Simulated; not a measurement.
Input and command of a calculation (plane waves; scalar-relativistic PAW potentials unless the input names others):

```yaml
crystal:
  lattice:
    - [-2.458910253, 0.0, 0.0]
    - [-1.2294551265, -2.1294787447, 0.0]
    - [0.0, 0.0, 11.2943044874]
  atoms:
    - { symbol: C, position: [0.6666666667, 0.6666666667, 0.1592465212] }
    - { symbol: C, position: [1.0, 0.0, 0.7963997872] }
    - { symbol: C, position: [0.3333333333, 0.3333333333, 0.4778231542] }
    - { symbol: C, position: [0.6666666667, 0.6666666667, 0.7964515202] }
    - { symbol: C, position: [1.0, 1.0, 0.4778748872] }
    - { symbol: C, position: [0.3333333333, 0.3333333333, 0.1592982542] }
basis:
  ecutwfc: 420
kpoints:
  mp_grid: { grid: [15, 15, 3] }
hamiltonian:
  xc: pbesol
scf:
  occupations: { method: fermi_dirac, width: 0.3 }
  n_extra_bands: 0
  max_iter: 75
output:
  forces: true
  eigenvalues: true
  stress: true
```

```bash
dft run input.yaml --threads 2 --pin off --max-ram 5120MiB --backend cpu --events-out ev --progress --plain --runs-dir out
```

What will the program do with this input?

The program refuses it, because of too few bands (scf.n_extra_bands: not typed → 0). Also changed, but not at fault: scf.occupations: {"method": "gaussian", "width": 0.05} → {"method": "fermi_dirac", "width": 0.3}. With the sound run's settings it is accepted.

Abridged log:
```
Error: inconsistent input (scf.n_extra_bands, scf.occupations.method): n_bands = 12 leaves no empty band above the 12 bands per channel that the deck's 24 electrons occupy, and the occupations search for the Fermi level (a smearing at a finite width, or tetrahedra): a level found among occupied bands alone can fill a metal as an insulator; raise scf.n_extra_bands until at least 13 bands are solved (omitted, it auto-derives to 19) (see scf.n_extra_bands in the input reference)
```